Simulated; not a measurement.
# LaMgAu (P-62m): reference runs

Aim: a first look at LaMgAu with PBE, on the cell as given and on a disturbed one.

Program: an electronic-structure code. These are calculated values, not measurements. Logs are shortened: lines on timing, memory, paths and dates and some standing lists are left out, and cuts for length are marked.

**1. The crystal as given**

The structure is hexagonal, space group P-62m (No. 189). The conventional cell has a = 7.985 Å, b = 7.985 Å, c = 4.122 Å, α = 90.00°, β = 90.00°, γ = 120.00°. Around Au (site symmetry -62m) lie 6 Mg at 2.79 Å. Au (site symmetry -6) is surrounded by 3 Mg at 3.12 Å and 6 La at 3.16 Å. Around La (site symmetry m2m) lie 5 Au at 3.16 to 3.33 Å and 6 Mg at 3.45 to 3.55 Å. Mg (site symmetry m2m) is surrounded by 4 Au at 2.79 to 3.12 Å.

The cell comes from a database or a generator and needn't be the stable form of this composition.

**2. Single point, PBE**

Input file input.yaml:

```yaml
crystal:
  lattice:
    - [7.9851997006, 0.0, 0.0]
    - [-3.9925998503, 6.915385795, 0.0]
    - [0.0, 0.0, 4.12231289]
  atoms:
    - { symbol: Au, position: [0.0, 0.0, 0.0] }
    - { symbol: Au, position: [0.6666666667, 0.3333333333, 0.5] }
    - { symbol: Au, position: [0.3333333333, 0.6666666667, 0.5] }
    - { symbol: La, position: [0.41744464, 0.41744464, 0.0] }
    - { symbol: La, position: [0.0, 0.58255536, 0.0] }
    - { symbol: La, position: [0.58255536, 0.0, 0.0] }
    - { symbol: Mg, position: [0.76417403, 0.76417403, 0.5] }
    - { symbol: Mg, position: [0.0, 0.23582597, 0.5] }
    - { symbol: Mg, position: [0.23582597, 0.0, 0.5] }
hamiltonian:
  xc: pbe
  pseudopotentials: { kind: paw }
kpoints:
  mp_grid: { grid: [4, 4, 7] }
scf:
  occupations: { method: fermi_dirac, width: 0.05 }
output:
  forces: true
  stress: true
  eigenvalues: true
```

Potentials or basis: built-in PAW.

Launch:

```bash
$ dft run input.yaml --threads 4 --pin off --max-ram 11264MiB --backend cpu --events-out ev --progress --plain --runs-dir out
```

Log:

```text
Warning: RAYON_NUM_THREADS=4 ignored (pool sized by the plan → 4); use --threads N
Engine: dft, aarch64-unknown-linux-gnu
Pseudopotentials: kind: paw
Pseudopotential: Au, paw, valence charge 19, recommended cutoff 420 eV (normal), Au.paw
Pseudopotential: La, paw, valence charge 11, recommended cutoff 420 eV (normal), La.paw
Pseudopotential: Mg, paw, valence charge 10, recommended cutoff 420 eV (normal), Mg.paw
Functional definition: PBE
  parameter kappa = 0.804
  parameter beta = 0.06672455060314922
  exchange = pbe_x(kappa = kappa, mu = beta*pi^2/3)
  correlation = pbe_c(beta = beta)
Crystal: 9 atoms, lattice volume = 227.637 Å³
Basis set: ecut = 420 eV, 4435 PW (Γ), exchange–correlation on 108×108×60 points (8 copies of the dense FFT grid, shifted against one another)
Bands: 72, of which v1, the nominal top of the filled ones, is band 60 counted from 1 (59 counted from 0)
Symmetry: 12 space group operations
Space group: P-62m (ITA 189), of the structure as read, at distance tolerance 6.1e-5 Å
k-points: 16 of 112 (time reversal used)
Non-local potential: Au, projectors of the file, l = 0: 3, l = 1: 2, l = 2: 2, l = 3: 1
Non-local potential: La, projectors of the file, l = 0: 3, l = 1: 2, l = 2: 2, l = 3: 3
Non-local potential: Mg, projectors of the file, l = 0: 3, l = 1: 2, l = 2: 1
PAW form: soft (Blöchl's): semilocal exchange-correlation on the pseudo side does not see the compensation charge
PAW one-centre angular grid: Au, 590 points (default); XC on 64 Gauss nodes
PAW one-centre angular grid: La, 590 points (default); XC on 64 Gauss nodes
PAW one-centre angular grid: Mg, 110 points (default); XC on 64 Gauss nodes
Initial density: superposition of atomic densities (neutral atoms: chi_scale 0, normalization atom), corrected by the library's trained network
Initial wavefunctions: pseudopotential atomic-orbital guess
Functional: x = pbe(κ = 0.804, μ = 0.2195149727645171), c = pbe(β = 0.06672455060314922)
SCF iter   1: F=—  HF=-63975.740239 eV  |F-HF|=—  |Δ(HF+E_count)|=         —  Δρ=2.35e-3  dr2=2.35e-2  ethr=1.77e-3  ⟨swp⟩=11.1  Hψ=5363  notcnv=0
preconditioner: auto → Kerker (q_TF=auto, 2.452 Å⁻¹)  [metal: Δε(μ)=0.030 eV  Ē_g=8.560 eV  σ=0.050 eV  W_gap=0.15  n_scr=68 (ndim 8)  ℏωp=20.0 eV  f_vac=0.000  D(μ)=5.96/eV (n_scr^D=32)]
SCF iter   2: F=—  HF=-63975.738127 eV  |F-HF|=—  |Δ(HF+E_count)|=   2.11e-3  Δρ=1.45e-3  dr2=1.00e-2  ethr=1.95e-5  ⟨swp⟩=2.6  Hψ=2376  notcnv=0
SCF iter   3: F=—  HF=-63975.736134 eV  |F-HF|=—  |Δ(HF+E_count)|=   1.99e-3  Δρ=3.30e-4  dr2=3.68e-4  ethr=8.34e-6  ⟨swp⟩=2.3  Hψ=1611  notcnv=0
SCF iter   4: F=—  HF=-63975.736093 eV  |F-HF|=—  |Δ(HF+E_count)|=   4.12e-5  Δρ=1.34e-4  dr2=4.38e-5  ethr=3.07e-7  ⟨swp⟩=2.0  Hψ=1565  notcnv=0
SCF iter   5: F=—  HF=-63975.736231 eV  |F-HF|=—  |Δ(HF+E_count)|=   1.38e-4  Δρ=3.49e-5  dr2=4.09e-6  ethr=3.65e-8  ⟨swp⟩=2.1  Hψ=1804  notcnv=0
SCF iter   6: F=—  HF=-63975.736231 eV  |F-HF|=—  |Δ(HF+E_count)|=   3.80e-7  Δρ=1.01e-5  dr2=3.30e-7  ethr=3.41e-9  ⟨swp⟩=2.0  Hψ=1743  notcnv=0
SCF iter   7: F=-63975.736231 eV  HF=-63975.736231 eV  |F-HF|=2.84e-8  |Δ(HF+E_count)|=   4.64e-9  Δρ=3.74e-6  dr2=4.15e-8  ethr=8.33e-11  ⟨swp⟩=13.8  Hψ=6356  notcnv=0
SCF 1 converged in 7 iterations: F = -63975.736231 eV  dr2 = 4.15e-8
SCF converged after 7 iterations
Free energy (F): -63975.736231 eV
Harris-Foulkes:  -63975.736231 eV  (|F-HF|=2.84e-8)
Internal energy: -63975.683186 eV  (E = F + TS)
E sigma→0 (E₀):  -63975.709708 eV
Entropy (-TS):   -0.053045 eV (-5.894 meV/atom)
Fermi energy:    11.856610 eV
--- Per-component energies (eV) ---
  E_band       = -2151.748255
  E_kinetic    = 2615.247540
  E_local      = -13710.348717  (includes V_loc(G=0)·N_el)
  E_nonlocal   = 785.117379
  E_hartree    = 5448.009592
  E_xc         = -1191.222041
  E_vxc        = -1383.392693  (∫ρ·V_xc dr)
  E_paw        = -46241.840152  (= ΣΔE_a)
  E_vpaw       = -1354.384342  (= ΣTr[D̂ρ^β])
  E_aug_tail   = 0.004244  (compensation charges beyond the density's cutoff)
  E_ewald      = -11680.651032
  E_smearing   = -0.053045  (= −TS)
  E_closure    = -0.000000  (closes the sum)
  Σ components = -63975.736231   (vs F -63975.736231, Δ=0.00e0)
--- Forces (eV/Å), atoms counted from 1 ---
  atom   1  Au     0.00000000    -0.00000000     0.00000000
  atom   2  Au     0.00000000     0.00000000     0.00000000
  atom   3  Au     0.00000000    -0.00000000     0.00000000
  atom   4  La    -0.01569914    -0.02719171     0.00000000
  atom   5  La    -0.01569914     0.02719171     0.00000000
  atom   6  La     0.03139828    -0.00000000     0.00000000
  atom   7  Mg    -0.05748911    -0.09957406     0.00000000
  atom   8  Mg    -0.05748911     0.09957406     0.00000000
  atom   9  Mg     0.11497822     0.00000000     0.00000000
  max |Σ_I F_I| component: 6.88e-17 eV/Å
--- Stress (GPa, compression-positive) ---
        0.656724      -0.000000       0.000000
       -0.000000       0.656724       0.000000
        0.000000       0.000000       1.196576
  P = ⅓ Tr σ = 0.8367 GPa (8.367 kbar)
--- Band table (eV; the first three rows and the last of 16) ---
  k-point 0: bands = ["-94.3592", "-94.3592", "-94.2950", "-63.7761", "-63.7756", "-63.7756", "-45.8023", "-45.8023", "-45.7366", "-45.7297", "-45.7297", "-45.7296", "-45.7296", "-45.6710", "-45.6710", "-30.5377", "-30.5377", "-30.5341", "-30.5318", "-30.5299", "-30.5293", "-30.5293", "-30.5232", "-30.5232", "-21.0414", "-21.0089", "-21.0089", "-5.0796", "-4.8764", "-4.8764", "-4.7081", "-4.6369", "-4.6176", "-4.6176", "-4.6127", "-4.6127", "5.0231", "6.3387", "6.6149", "6.8355", "6.8355", "6.8748", "6.8748", "6.9473", "7.0725", "7.0725", "7.1266", "7.1266", "7.2399", "7.2399", "7.2826", "7.2826", "7.3546", "8.4694", "9.8047", "9.8047", "10.0665", "10.0665", "12.2824", "12.2824", "12.4267", "12.4755", "13.0451", "13.0616", "13.0616", "13.2658", "13.3054", "13.3054", "13.3311", "13.4617", "13.5239", "13.5239"]
  k-point 1: bands = ["-94.3592", "-94.3592", "-94.2950", "-63.7761", "-63.7756", "-63.7756", "-45.8025", "-45.8025", "-45.7368", "-45.7297", "-45.7297", "-45.7295", "-45.7295", "-45.6710", "-45.6710", "-30.5377", "-30.5377", "-30.5341", "-30.5317", "-30.5300", "-30.5293", "-30.5293", "-30.5233", "-30.5233", "-21.0367", "-21.0051", "-21.0051", "-5.0575", "-4.8702", "-4.8702", "-4.7225", "-4.6964", "-4.6770", "-4.6770", "-4.6131", "-4.6131", "5.2716", "6.5301", "6.7399", "6.8250", "6.8250", "6.9098", "6.9098", "7.0222", "7.0222", "7.0324", "7.1059", "7.1059", "7.1983", "7.1983", "7.2953", "7.2953", "7.4148", "8.1921", "9.9350", "9.9350", "10.3817", "10.3817", "12.0477", "12.2138", "12.2138", "12.5730", "12.7330", "13.0132", "13.0503", "13.0503", "13.1297", "13.1297", "13.2493", "13.5491", "13.5781", "13.5781"]
  k-point 2: bands = ["-94.3592", "-94.3592", "-94.2950", "-63.7761", "-63.7756", "-63.7756", "-45.8029", "-45.8028", "-45.7371", "-45.7296", "-45.7296", "-45.7295", "-45.7295", "-45.6710", "-45.6710", "-30.5376", "-30.5376", "-30.5341", "-30.5315", "-30.5305", "-30.5296", "-30.5296", "-30.5233", "-30.5233", "-21.0260", "-20.9967", "-20.9967", "-5.0071", "-4.8982", "-4.8564", "-4.8564", "-4.8174", "-4.8174", "-4.6793", "-4.6027", "-4.6027", "5.9598", "6.6875", "6.6875", "6.9415", "6.9552", "6.9552", "6.9867", "6.9867", "7.0440", "7.1002", "7.1002", "7.2095", "7.2095", "7.2232", "7.2993", "7.2993", "7.6721", "7.6874", "10.0348", "10.0348", "10.5517", "11.2615", "11.2615", "11.6424", "11.9320", "11.9320", "12.6648", "13.0223", "13.0223", "13.1227", "13.2229", "13.2229", "13.3795", "13.5495", "13.5521", "13.5521"]
  k-point 15: bands = ["-94.3592", "-94.3592", "-94.2949", "-63.7761", "-63.7756", "-63.7756", "-45.8031", "-45.8031", "-45.7374", "-45.7296", "-45.7296", "-45.7295", "-45.7295", "-45.6710", "-45.6710", "-30.5376", "-30.5376", "-30.5341", "-30.5313", "-30.5309", "-30.5297", "-30.5297", "-30.5233", "-30.5233", "-21.0082", "-20.9991", "-20.9901", "-4.9980", "-4.9633", "-4.9277", "-4.9040", "-4.8451", "-4.7624", "-4.7270", "-4.6427", "-4.6361", "6.5725", "6.6221", "6.7462", "6.9163", "6.9270", "7.0181", "7.0532", "7.1040", "7.1344", "7.2283", "7.2475", "7.2527", "7.2733", "7.3086", "7.3196", "7.5366", "7.7555", "7.9686", "8.8244", "10.2913", "10.3983", "11.0792", "11.1309", "11.3328", "11.5057", "11.7058", "11.9612", "12.8315", "13.0318", "13.1072", "13.2384", "13.4728", "13.5136", "13.5211", "13.5370", "13.5413"]
```

Wall time 5.9 s (4 threads of Arm Neoverse V2, shared host); peak memory 0.76 GiB.

What came out:

```
Free energy            : -63975.7362 eV
Pressure               : 0.8 GPa
Largest force          : 0.115 eV/Å
Band gap on the k mesh : none (metal or under the smearing width)
```

Forces on the atoms (eV/Å):
```
Au   0.000  0.000  0.000
Au   0.000  0.000  0.000
Au   0.000  0.000  0.000
La  -0.016 -0.027  0.000
La  -0.016  0.027  0.000
La   0.031  0.000  0.000
Mg  -0.057 -0.100  0.000
Mg  -0.057  0.100  0.000
Mg   0.115  0.000  0.000
```

**3. Single point, PBE (atoms moved at random, drawn with an rms of 0.05 Å)**

Input file input.yaml:

```yaml
crystal:
  lattice:
    - [7.9851997006, 0.0, 0.0]
    - [-3.9925998503, 6.915385795, 0.0]
    - [0.0, 0.0, 4.12231289]
  atoms:
    - { symbol: Au, position: [-0.002083, -0.007214, 0.009941] }
    - { symbol: Au, position: [0.671275, 0.339756, 0.502203] }
    - { symbol: Au, position: [0.334189, 0.673574, 0.501534] }
    - { symbol: La, position: [0.425892, 0.432166, -0.014595] }
    - { symbol: La, position: [-0.00258, 0.579216, -0.001217] }
    - { symbol: La, position: [0.586938, 0.004968, 0.012932] }
    - { symbol: Mg, position: [0.770669, 0.777837, 0.486217] }
    - { symbol: Mg, position: [-8.4e-05, 0.237513, 0.503885] }
    - { symbol: Mg, position: [0.235503, 0.003118, 0.494477] }
hamiltonian:
  xc: pbe
  pseudopotentials: { kind: paw }
kpoints:
  mp_grid: { grid: [4, 4, 7] }
scf:
  occupations: { method: fermi_dirac, width: 0.05 }
output:
  forces: true
  stress: true
  eigenvalues: true
  write_density: true
  write_potential: true
  elf: true
  volumetric_format: npy
```

Potentials or basis: built-in PAW.

Launch:

```bash
$ dft run input.yaml --threads 4 --pin off --max-ram 11264MiB --backend cpu --events-out ev --progress --plain --runs-dir out
```

Log:

```text
Warning: RAYON_NUM_THREADS=4 ignored (pool sized by the plan → 4); use --threads N
[... 1 set-up line as earlier in the session ...]
[... 75 lines left out ...]
  k-point 1: bands = ["-94.3725", "-94.3632", "-94.3168", "-63.7944", "-63.7917", "-63.7250", "-45.8212", "-45.8097", "-45.7705", "-45.7464", "-45.7353", "-45.7344", "-45.7305", "-45.6938", "-45.6840", "-30.5542", "-30.5516", "-30.5497", "-30.5480", "-30.5447", "-30.5401", "-30.4871", "-30.4777", "-30.4754", "-21.0580", "-21.0127", "-20.9836", "-5.0761", "-4.8919", "-4.8628", "-4.7328", "-4.6939", "-4.6851", "-4.6650", "-4.6160", "-4.6026", "5.2352", "6.4924", "6.7032", "6.8053", "6.8175", "6.8897", "6.9059", "6.9960", "7.0080", "7.0239", "7.0937", "7.0992", "7.1723", "7.1885", "7.2825", "7.2863", "7.4048", "8.2112", "9.9146", "9.9552", "10.3447", "10.4049", "12.0442", "12.2075", "12.2703", "12.5813", "12.7390", "12.9836", "13.0347", "13.0737", "13.1032", "13.1587", "13.2640", "13.5405", "13.5594", "13.5700"]
  k-point 2: bands = ["-94.3725", "-94.3632", "-94.3168", "-63.7944", "-63.7917", "-63.7249", "-45.8215", "-45.8100", "-45.7708", "-45.7463", "-45.7353", "-45.7344", "-45.7305", "-45.6938", "-45.6840", "-30.5542", "-30.5516", "-30.5500", "-30.5480", "-30.5448", "-30.5401", "-30.4871", "-30.4778", "-30.4756", "-21.0481", "-21.0037", "-20.9750", "-5.0249", "-4.9064", "-4.8779", "-4.8496", "-4.8287", "-4.8061", "-4.6750", "-4.6044", "-4.5936", "5.9249", "6.6507", "6.6721", "6.9060", "6.9417", "6.9469", "6.9730", "6.9827", "7.0040", "7.0838", "7.0972", "7.1927", "7.1998", "7.2173", "7.2868", "7.2920", "7.6697", "7.6894", "10.0393", "10.0438", "10.5283", "11.2288", "11.2666", "11.6401", "11.9225", "11.9664", "12.7034", "12.9823", "13.0888", "13.1220", "13.1752", "13.2497", "13.3791", "13.5317", "13.5484", "13.5593"]
  k-point 57: bands = ["-94.3725", "-94.3632", "-94.3168", "-63.7944", "-63.7917", "-63.7249", "-45.8218", "-45.8103", "-45.7711", "-45.7463", "-45.7353", "-45.7344", "-45.7305", "-45.6938", "-45.6840", "-30.5542", "-30.5516", "-30.5502", "-30.5480", "-30.5449", "-30.5402", "-30.4870", "-30.4779", "-30.4757", "-21.0360", "-20.9999", "-20.9688", "-4.9928", "-4.9879", "-4.9220", "-4.9169", "-4.8219", "-4.7712", "-4.7244", "-4.7074", "-4.5924", "6.5183", "6.6261", "6.7410", "6.8856", "6.9567", "6.9702", "7.0276", "7.1042", "7.1704", "7.2129", "7.2259", "7.2494", "7.2740", "7.2806", "7.2996", "7.4916", "7.7288", "7.9740", "8.7762", "10.2359", "10.5316", "10.8845", "11.1142", "11.2778", "11.5326", "11.9507", "12.0371", "12.7085", "12.9021", "13.2390", "13.3117", "13.4344", "13.4902", "13.5003", "13.5365", "13.5634"]
```

v_z.tsv:

```text
# z_ang	v_es[eV]	v_tot[eV]
# format = dft-planar-average/11
# xc	pbe
# density_cutoff_ev	1680
# datasets	Au=:simpson_from_first_knot:soft	La=:simpson_from_first_knot:soft	Mg=:simpson_from_first_knot:soft
# lattice	7.985199701	0.000000000	0.000000000
# lattice	-3.992599850	6.915385795	0.000000000
# lattice	0.000000000	0.000000000	4.122312890
# sites	9
# site	79	0.012169444	-0.049887593	0.040979912
# site	79	4.003755174	2.349543816	2.070237900
# site	79	-0.020745549	4.658024071	2.067480073
# site	57	1.675366764	2.988594617	-0.060165157
# site	57	-2.333179530	4.005502099	-0.005016855
# site	57	4.666981906	0.034355637	0.053309750
# site	12	3.048353978	5.379042941	2.004338606
# site	12	-0.948965125	1.642494026	2.077171631
# site	12	1.868089559	0.021562173	2.038388911
0.000000	1.971166e0	-9.085606e0
0.137410	2.020224e0	-9.001573e0
0.274821	2.346820e0	-8.548723e0
0.412231	3.145941e0	-7.524930e0
0.549642	4.486979e0	-5.867925e0
0.687052	6.209007e0	-3.758586e0
[... 22 lines left out ...]
3.847492	2.470730e0	-8.366617e0
3.984902	2.084779e0	-8.906633e0
```

It took 31 s on 4 threads of Arm Neoverse V2, shared host; peak memory 1.1 GiB.

What came out:

```
Free energy            : -63975.6518 eV
Pressure               : 1.1 GPa
Largest force          : 0.553 eV/Å
Band gap on the k mesh : none (metal or under the smearing width)
```

Forces in eV/Å, atoms in the order of the input:
```
Au   0.021  0.354 -0.414
Au  -0.097 -0.071 -0.060
Au   0.021 -0.027 -0.050
La  -0.051 -0.252  0.181
La   0.012  0.236  0.028
La  -0.137  0.018 -0.206
Mg  -0.087 -0.417  0.353
Mg   0.095  0.103 -0.008
Mg   0.224  0.057  0.175
```

Stress tensor (GPa, compression positive):
```
 0.89  0.11  0.03
 0.11  0.82 -0.10
 0.03 -0.10  1.54
```
